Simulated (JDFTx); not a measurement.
# HfRu (Pm-3m) in JDFTx: reference runs

Aim: a first look at HfRu with PBE, on the cell as given and on a disturbed one.

Program: JDFTx 1.7.0 (patched build). These are calculated values, not measurements. Logs are shortened: lines on timing, memory, paths and dates and some standing lists are left out, and cuts for length are marked. The log counts tension as positive stress, the text compression.

## 1. The crystal as given

It takes space group Pm-3m (No. 221, cubic). Conventional cell: a = 3.233 Å, b = 3.233 Å, c = 3.233 Å, α = 90.00°, β = 90.00°, γ = 90.00°. Around Hf (site symmetry m-3m) lie 8 Ru at 2.80 Å. Ru (site symmetry m-3m) has 8 Hf at 2.80 Å as nearest neighbours.

## 2. Single point, PBE

Input file HfRu.in:

```
lattice \
    6.1094845609     0.0000000000     0.0000000000 \
    0.0000000000     6.1094845609     0.0000000000 \
    0.0000000000     0.0000000000     6.1094845609
coords-type Lattice
ion Hf     0.0000000000     0.0000000000     0.0000000000 1
ion Ru     0.5000000000     0.5000000000     0.5000000000 1

ion-species pseudo/Hf.upf
ion-species pseudo/Ru.upf
elec-cutoff 42 336
elec-ex-corr gga-PBE
kpoint-folding 8 8 8
elec-smearing Fermi 0.0018374661
elec-n-bands 21
electronic-SCF nIterations 100 energyDiffThreshold 1e-09
electronic-minimize nIterations 30 energyDiffThreshold 1e-7
converge-empty-states yes
forces-output-coords Cartesian

dump-name run.$VAR
dump End Ecomponents EigStats BandEigs Kpoints Forces Stress
```

Potentials or basis: PseudoDojo-SR-PBE-0.5-standard.

Command:

```bash
$ jdftx -c 1 -i HfRu.in -o HfRu.out
```

The log of the run:

```text
*************** JDFTx 1.7.0 (patched build) ***************

Input parsed successfully to the following command list (including defaults):
[... the input with its defaults ...]

---------- Setting up symmetries ----------

Found 48 point-group symmetries of the bravais lattice
Found 48 space-group symmetries with basis
Applied RMS atom displacement 0 bohrs to make symmetries exact.

---------- Initializing the Grid ----------
R =
[      6.10948            0            0  ]
[            0      6.10948            0  ]
[            0            0      6.10948  ]
unit cell volume = 228.041
G =
[    1.02843          0          0  ]
[          0    1.02843          0  ]
[          0          0    1.02843  ]
Minimum fftbox size, Smin = [  52  52  52  ]
Chosen fftbox size, S = [  54  54  54  ]

---------- Initializing tighter grid for wavefunction operations ----------
R =
[      6.10948            0            0  ]
[            0      6.10948            0  ]
[            0            0      6.10948  ]
unit cell volume = 228.041
G =
[    1.02843          0          0  ]
[          0    1.02843          0  ]
[          0          0    1.02843  ]
Minimum fftbox size, Smin = [  36  36  36  ]
Chosen fftbox size, S = [  36  36  36  ]

---------- Exchange Correlation functional ----------
Initalized PBE GGA exchange.
Initalized PBE GGA correlation.

---------- Setting up pseudopotentials ----------
Width of ionic core gaussian charges (only for fluid interactions / plotting) set to 0

Reading pseudopotential file 'pseudo/Hf.upf':
  'Hf' pseudopotential, 'PBE' functional
  Generated using ONCVPSP code by D. R. Hamann
  12 valence electrons, 4 orbitals, 8 projectors, 1001 radial grid points, with lMax = 3
    5S    l: 0   occupation:  2.0   eigenvalue: -2.462799
    5P    l: 1   occupation:  6.0   eigenvalue: -1.307320
    5D    l: 2   occupation:  2.0   eigenvalue: -0.098817
    6S    l: 0   occupation:  2.0   eigenvalue: -0.187732
  Core radius for overlap checks: 2.38 bohrs.

Reading pseudopotential file 'pseudo/Ru.upf':
  'Ru' pseudopotential, 'PBE' functional
  Generated using ONCVPSP code by D. R. Hamann
  16 valence electrons, 4 orbitals, 6 projectors, 1001 radial grid points, with lMax = 2
    4S    l: 0   occupation:  2.0   eigenvalue: -2.806593
    4P    l: 1   occupation:  6.0   eigenvalue: -1.705763
    4D    l: 2   occupation:  7.0   eigenvalue: -0.191184
    5S    l: 0   occupation:  1.0   eigenvalue: -0.155807
  Core radius for overlap checks: 1.34 bohrs.

Initialized 2 species with 2 total atoms.

Folded 1 k-points by 8x8x8 to 512 k-points.

---------- Setting up k-points, bands, fillings ----------
Reduced to 35 k-points under symmetry.
Computing the number of bands and number of electrons
Calculating initial fillings.
nElectrons:  28.000000   nBands: 21   nStates: 35

----- Setting up reduced wavefunction bases (one per k-point) -----
average nbasis = 2966.225 , ideal nbasis = 2964.706

---------- Setting up ewald sum ----------
Optimum gaussian width for ewald sums = 2.171416 bohr.
Real space sum over 1331 unit cells with max indices [  5  5  5  ]
Reciprocal space sum over 2197 terms with max indices [  6  6  6  ]

---------- Allocating electronic variables ----------
Initializing wave functions:  linear combination of atomic orbitals
Note: number of bands (21) exceeds available atomic orbitals (20)
Hf pseudo-atom occupations:   s ( 2 2 )  p ( 6 )  d ( 2 )
Ru pseudo-atom occupations:   s ( 2 0 )  p ( 6 )  d ( 8 )
	FillingsUpdate:  mu: +0.651563735  nElectrons: 28.000000
LCAOMinimize: Iter:   0  F: -142.5678488360909171  |grad|_K:  4.793e-02  alpha:  1.000e+00
	FillingsUpdate:  mu: +0.750512350  nElectrons: 28.000000
LCAOMinimize: Iter:   1  F: -143.4509321217058186  |grad|_K:  1.381e-02  alpha:  4.984e-01  linmin:  1.730e-01  cgtest: -3.585e+00
LCAOMinimize: 	Bad step direction: g.d > 0.
[... 32 lines of inner loops ...]
LCAOMinimize: 	Predicted alpha/alphaT>3.000000, increasing alphaT to 4.839322e-01.
	FillingsUpdate:  mu: +0.742564000  nElectrons: 28.000000
LCAOMinimize: Iter:  12  F: -145.3304953561502941  |grad|_K:  1.601e-07  alpha:  8.950e-01  linmin:  8.146e-04  cgtest:  5.517e-03
LCAOMinimize: Converged (|Delta F|<1.000000e-06 for 2 iters).

-------- Electronic minimization -----------
Will mix electronic density at each iteration.
	FillingsUpdate:  mu: +0.742564000  nElectrons: 28.000000
	FillingsUpdate:  mu: +0.729860518  nElectrons: 28.000000
SCF: Cycle:  0   F: -145.371672152629799   dF: -4.118e-02   |Residual|: 1.320e-01   |deigs|: 6.231e-02
	FillingsUpdate:  mu: +0.710527152  nElectrons: 28.000000
SCF: Cycle:  1   F: -145.353547306575479   dF: +1.812e-02   |Residual|: 1.164e-01   |deigs|: 2.962e-02
	FillingsUpdate:  mu: +0.718614882  nElectrons: 28.000000
SCF: Cycle:  2   F: -145.399305002780693   dF: -4.576e-02   |Residual|: 3.830e-02   |deigs|: 1.726e-02
	FillingsUpdate:  mu: +0.713017482  nElectrons: 28.000000
SCF: Cycle:  3   F: -145.400953873447520   dF: -1.649e-03   |Residual|: 7.046e-03   |deigs|: 7.763e-03
	FillingsUpdate:  mu: +0.714016527  nElectrons: 28.000000
SCF: Cycle:  4   F: -145.400974785656501   dF: -2.091e-05   |Residual|: 3.555e-03   |deigs|: 1.709e-03
	FillingsUpdate:  mu: +0.713601874  nElectrons: 28.000000
SCF: Cycle:  5   F: -145.400989783919783   dF: -1.500e-05   |Residual|: 4.390e-04   |deigs|: 5.969e-04
	FillingsUpdate:  mu: +0.713526687  nElectrons: 28.000000
SCF: Cycle:  6   F: -145.400989917013447   dF: -1.331e-07   |Residual|: 4.482e-04   |deigs|: 1.611e-04
	FillingsUpdate:  mu: +0.713565104  nElectrons: 28.000000
SCF: Cycle:  7   F: -145.400990107914367   dF: -1.909e-07   |Residual|: 1.277e-04   |deigs|: 6.430e-05
	FillingsUpdate:  mu: +0.713574223  nElectrons: 28.000000
SCF: Cycle:  8   F: -145.400990124385316   dF: -1.647e-08   |Residual|: 4.434e-05   |deigs|: 2.193e-05
	FillingsUpdate:  mu: +0.713576707  nElectrons: 28.000000
SCF: Cycle:  9   F: -145.400990126518053   dF: -2.133e-09   |Residual|: 2.157e-05   |deigs|: 7.215e-06
	FillingsUpdate:  mu: +0.713577639  nElectrons: 28.000000
SCF: Cycle: 10   F: -145.400990126993406   dF: -4.754e-10   |Residual|: 9.351e-06   |deigs|: 5.693e-06
	FillingsUpdate:  mu: +0.713577829  nElectrons: 28.000000
SCF: Cycle: 11   F: -145.400990127143331   dF: -1.499e-10   |Residual|: 2.920e-06   |deigs|: 5.269e-06
SCF: Converged (|Delta E|<1.000000e-09 for 2 iters).

Setting wave functions to eigenvectors of Hamiltonian
Converging empty states (this may take a while):
EmptyStates: None of the convergence criteria satisfied.
|deigs|: 1.779e-04

# Stress tensor in Cartesian coordinates [Eh/a0^3]:
[ -9.47651e-05            0            0  ]
[            0 -9.47651e-05            0  ]
[            0            0 -9.47651e-05  ]

# Ionic positions in lattice coordinates:
ion Hf   0.000000000000000   0.000000000000000   0.000000000000000 1
ion Ru   0.500000000000000   0.500000000000000   0.500000000000000 1

# Forces in Cartesian coordinates:
force Hf   0.000000000000000   0.000000000000000   0.000000000000000 1
force Ru   0.000000000000000   0.000000000000000   0.000000000000000 1

# Energy components:
   Eewald =     -118.0838080447210245
       EH =       23.8639582628559239
     Eloc =      -89.6467155361277435
      Enl =       10.4874613997303445
      Exc =      -31.3824355456642614
 Exc_core =       12.1511916413412315
       KE =       47.2095763443074148
-------------------------------------
     Etot =     -145.4007714782781306
       TS =        0.0002186488652024
-------------------------------------
        F =     -145.4009901271433307

IonicMinimize: Iter:   0  F: -145.400990127143331  |grad|_K:  0.000e+00
IonicMinimize: Converged (|grad|_K<1.000000e-04).

#--- Lowdin population analysis ---
# oxidation-state Hf +0.255
# oxidation-state Ru -0.097

Dumping 'run.eigStats' ...
	eMin: -1.957859 at state 0 ( [ +0.000000 +0.000000 +0.000000 ] spin 0 )
	HOMO: +0.713373 at state 30 ( [ +0.250000 +0.500000 +0.500000 ] spin 0 )
	mu  : +0.713579
	LUMO: +0.714334 at state 33 ( [ +0.375000 +0.500000 +0.500000 ] spin 0 )
	eMax: +1.266441 at state 3 ( [ +0.000000 +0.000000 +0.375000 ] spin 0 )
	HOMO-LUMO gap: +0.000961
	Optical gap  : +0.021154 at state 23 ( [ +0.125000 +0.375000 +0.500000 ] spin 0 )
WARNING: the last solve of the electrons (or of bands or displaced states from it) ended unconverged.
Done!
```

Wall time 68 s (1 thread of Intel Xeon Platinum 8488C (Sapphire Rapids), shared host); peak memory 0.16 GiB.

What came out:

```yaml
Free_energy: -3956.5625 eV
Pressure: 2.8 GPa
Band_gap_on_the_k_mesh: none (metal or under the smearing width)
```

Levels at points of the mesh, in eV from the Fermi level:
| k point | band 10 | band 11 | band 12 | band 13 | band 14 | band 15 | band 16 | band 17 | band 18 |
| --- | --- | --- | --- | --- | --- | --- | --- | --- | --- |
| (0.00, 0.00, 0.00) | -4.98 | -4.98 | -1.70 | -1.70 | -1.70 | 2.05 | 2.05 | 5.62 | 5.62 |
| (0.00, 0.00, 0.50) | -3.98 | -3.30 | -1.84 | -1.84 | -0.98 | -0.95 | 1.10 | 1.44 | 1.44 |
| (0.00, 0.50, 0.50) | -5.06 | -3.21 | -3.21 | -0.04 | 0.68 | 1.15 | 1.15 | 2.79 | 5.58 |
| (0.50, 0.50, 0.50) | -3.04 | -3.04 | -1.87 | -1.87 | -1.87 | 0.03 | 0.03 | 6.24 | 6.24 |

Caveat: the empty levels aren't tightly converged. Spin-orbit coupling is left out, which matters for the levels of Hf.

## 3. Single point, PBE (atoms moved at random, drawn with an rms of 0.05 Å)

Changes to HfRu.in since step 2:

```diff
@@ -5,4 +5,4 @@
 coords-type Lattice
-ion Hf     0.0000000000     0.0000000000     0.0000000000 1
-ion Ru     0.5000000000     0.5000000000     0.5000000000 1
+ion Hf    -0.0052790000    -0.0107300000     0.0137030000 1
+ion Ru     0.4917220000     0.5026250000     0.4995470000 1
```

Potentials or basis: PseudoDojo-SR-PBE-0.5-standard.

Command:

```bash
$ jdftx -c 1 -i HfRu.in -o HfRu.out
```

The log of the run:

```text
*************** JDFTx 1.7.0 (patched build) ***************

Input parsed successfully to the following command list (including defaults):
[... the input with its defaults ...]

---------- Setting up symmetries ----------

Found 48 point-group symmetries of the bravais lattice
Found 1 space-group symmetries with basis
Applied RMS atom displacement 0 bohrs to make symmetries exact.

---------- Initializing the Grid ----------
R =
[      6.10948            0            0  ]
[            0      6.10948            0  ]
[            0            0      6.10948  ]
unit cell volume = 228.041
G =
[    1.02843          0          0  ]
[          0    1.02843          0  ]
[          0          0    1.02843  ]
Minimum fftbox size, Smin = [  52  52  52  ]
Chosen fftbox size, S = [  54  54  54  ]

---------- Initializing tighter grid for wavefunction operations ----------
R =
[      6.10948            0            0  ]
[            0      6.10948            0  ]
[            0            0      6.10948  ]
unit cell volume = 228.041
G =
[    1.02843          0          0  ]
[          0    1.02843          0  ]
[          0          0    1.02843  ]
Minimum fftbox size, Smin = [  36  36  36  ]
Chosen fftbox size, S = [  36  36  36  ]

---------- Exchange Correlation functional ----------
Initalized PBE GGA exchange.
Initalized PBE GGA correlation.

---------- Setting up pseudopotentials ----------
Width of ionic core gaussian charges (only for fluid interactions / plotting) set to 0

Reading pseudopotential file 'pseudo/Hf.upf':
  'Hf' pseudopotential, 'PBE' functional
  Generated using ONCVPSP code by D. R. Hamann
  12 valence electrons, 4 orbitals, 8 projectors, 1001 radial grid points, with lMax = 3
    5S    l: 0   occupation:  2.0   eigenvalue: -2.462799
    5P    l: 1   occupation:  6.0   eigenvalue: -1.307320
    5D    l: 2   occupation:  2.0   eigenvalue: -0.098817
    6S    l: 0   occupation:  2.0   eigenvalue: -0.187732
  Core radius for overlap checks: 2.38 bohrs.

Reading pseudopotential file 'pseudo/Ru.upf':
  'Ru' pseudopotential, 'PBE' functional
[... 36 lines left out ...]
LCAOMinimize: 	Bad step direction: g.d > 0.
[... 32 lines of inner loops ...]
LCAOMinimize: 	Predicted alpha/alphaT>3.000000, increasing alphaT to 5.428949e-01.
	FillingsUpdate:  mu: +0.743813005  nElectrons: 28.000000
LCAOMinimize: Iter:  12  F: -145.3281411999444117  |grad|_K:  2.660e-07  alpha:  6.962e-01  linmin: -1.643e-04  cgtest:  2.844e-03
LCAOMinimize: Converged (|Delta F|<1.000000e-06 for 2 iters).

-------- Electronic minimization -----------
Will mix electronic density at each iteration.
	FillingsUpdate:  mu: +0.743813005  nElectrons: 28.000000
	FillingsUpdate:  mu: +0.730034909  nElectrons: 28.000000
SCF: Cycle:  0   F: -145.368691056504048   dF: -4.055e-02   |Residual|: 1.371e-01   |deigs|: 5.955e-02
	FillingsUpdate:  mu: +0.710398127  nElectrons: 28.000000
SCF: Cycle:  1   F: -145.349402952359895   dF: +1.929e-02   |Residual|: 1.208e-01   |deigs|: 3.081e-02
	FillingsUpdate:  mu: +0.718784419  nElectrons: 28.000000
SCF: Cycle:  2   F: -145.398703063360301   dF: -4.930e-02   |Residual|: 3.946e-02   |deigs|: 1.791e-02
	FillingsUpdate:  mu: +0.713000757  nElectrons: 28.000000
SCF: Cycle:  3   F: -145.400449793317705   dF: -1.747e-03   |Residual|: 7.246e-03   |deigs|: 7.965e-03
	FillingsUpdate:  mu: +0.714000258  nElectrons: 28.000000
SCF: Cycle:  4   F: -145.400474525919236   dF: -2.473e-05   |Residual|: 3.419e-03   |deigs|: 1.678e-03
	FillingsUpdate:  mu: +0.713607322  nElectrons: 28.000000
SCF: Cycle:  5   F: -145.400488359101132   dF: -1.383e-05   |Residual|: 4.538e-04   |deigs|: 5.430e-04
	FillingsUpdate:  mu: +0.713541703  nElectrons: 28.000000
SCF: Cycle:  6   F: -145.400488551154439   dF: -1.921e-07   |Residual|: 3.391e-04   |deigs|: 1.391e-04
	FillingsUpdate:  mu: +0.713573815  nElectrons: 28.000000
SCF: Cycle:  7   F: -145.400488664520850   dF: -1.134e-07   |Residual|: 7.233e-05   |deigs|: 4.713e-05
	FillingsUpdate:  mu: +0.713576167  nElectrons: 28.000000
SCF: Cycle:  8   F: -145.400488670482105   dF: -5.961e-09   |Residual|: 3.517e-05   |deigs|: 1.065e-05
	FillingsUpdate:  mu: +0.713577902  nElectrons: 28.000000
SCF: Cycle:  9   F: -145.400488672118854   dF: -1.637e-09   |Residual|: 1.841e-05   |deigs|: 3.514e-06
	FillingsUpdate:  mu: +0.713578778  nElectrons: 28.000000
SCF: Cycle: 10   F: -145.400488672549244   dF: -4.304e-10   |Residual|: 5.893e-06   |deigs|: 2.258e-06
	FillingsUpdate:  mu: +0.713578803  nElectrons: 28.000000
SCF: Cycle: 11   F: -145.400488672639995   dF: -9.075e-11   |Residual|: 4.287e-06   |deigs|: 4.078e-06
SCF: Converged (|Delta E|<1.000000e-09 for 2 iters).

Setting wave functions to eigenvectors of Hamiltonian
Converging empty states (this may take a while):
EmptyStates: None of the convergence criteria satisfied.
|deigs|: 4.842e-05

# Stress tensor in Cartesian coordinates [Eh/a0^3]:
[ -0.000104562  8.88768e-07 -9.28922e-07  ]
[  8.88768e-07  -0.00010246   4.0648e-06  ]
[ -9.28922e-07   4.0648e-06 -0.000102184  ]

# Ionic positions in lattice coordinates:
ion Hf  -0.005279000000000  -0.010730000000000   0.013703000000000 1
ion Ru   0.491722000000000   0.502625000000000   0.499547000000000 1

# Forces in Cartesian coordinates:
force Hf  -0.001276030921253   0.005668724870853  -0.006006966723021 1
force Ru   0.001269144553344  -0.005679500532996   0.006006833689238 1

# Energy components:
   Eewald =     -118.0582781397203007
       EH =       23.8889793251425431
     Eloc =      -89.7002293570945568
      Enl =       10.4874318707470291
      Exc =      -31.3835207444817108
 Exc_core =       12.1511912044126529
       KE =       47.2141573095447171
-------------------------------------
     Etot =     -145.4002685314496262
       TS =        0.0002201411903597
-------------------------------------
        F =     -145.4004886726399945

IonicMinimize: Iter:   0  F: -145.400488672639995  |grad|_K:  4.827e-03
IonicMinimize: None of the convergence criteria satisfied after 0 iterations.

#--- Lowdin population analysis ---
# oxidation-state Hf +0.255
# oxidation-state Ru -0.097

Dumping 'run.eigStats' ...
	eMin: -1.957836 at state 0 ( [ +0.000000 +0.000000 +0.000000 ] spin 0 )
	HOMO: +0.713305 at state 134 ( [ +0.250000 +0.500000 +0.500000 ] spin 0 )
	mu  : +0.713580
	LUMO: +0.714244 at state 258 ( [ +0.500000 +0.500000 +0.375000 ] spin 0 )
	eMax: +1.259715 at state 3 ( [ +0.000000 +0.000000 +0.375000 ] spin 0 )
	HOMO-LUMO gap: +0.000939
	Optical gap  : +0.019633 at state 70 ( [ +0.125000 +0.500000 +0.500000 ] spin 0 )
WARNING: the last solve of the electrons (or of bands or displaced states from it) ended unconverged.
Done!
```

It took 7.9 min on 1 thread of Intel Xeon Platinum 8488C (Sapphire Rapids), shared host; peak memory 0.88 GiB.

Results:

| Property | Result |
| --- | --- |
| Free energy | -3956.5489 eV |
| Pressure | 3.0 GPa |
| Largest force | 0.430 eV/Å |
| Band gap on the k mesh | none (metal or under the smearing width) |

Forces in eV/Å, atoms in the order of the input:
```
Hf  -0.066  0.291 -0.309
Ru   0.065 -0.292  0.309
```

Levels at points of the mesh, in eV from the Fermi level:
| k point | band 12 | band 13 | band 14 | band 15 | band 16 | band 17 |
| --- | --- | --- | --- | --- | --- | --- |
| (0.00, 0.00, 0.00) | -1.71 | -1.69 | -1.69 | 2.02 | 2.05 | 5.60 |
| (0.00, 0.00, 0.50) | -1.88 | -1.84 | -1.00 | -0.88 | 1.09 | 1.45 |
| (0.00, 0.50, 0.00) | -1.89 | -1.84 | -1.00 | -0.87 | 1.09 | 1.46 |
| (0.00, 0.50, 0.50) | -3.21 | -0.04 | 0.64 | 1.15 | 1.18 | 2.82 |
| (0.50, 0.00, 0.00) | -1.93 | -1.85 | -1.00 | -0.84 | 1.09 | 1.46 |
| (0.50, 0.00, 0.50) | -3.20 | -0.04 | 0.65 | 1.14 | 1.18 | 2.79 |
| (0.50, 0.50, 0.00) | -3.20 | -0.04 | 0.65 | 1.14 | 1.18 | 2.79 |
| (0.50, 0.50, 0.50) | -1.87 | -1.86 | -1.85 | 0.03 | 0.03 | 6.24 |

Caveat: the empty levels aren't tightly converged. The run has no spin-orbit coupling, so splittings on Hf are missing.
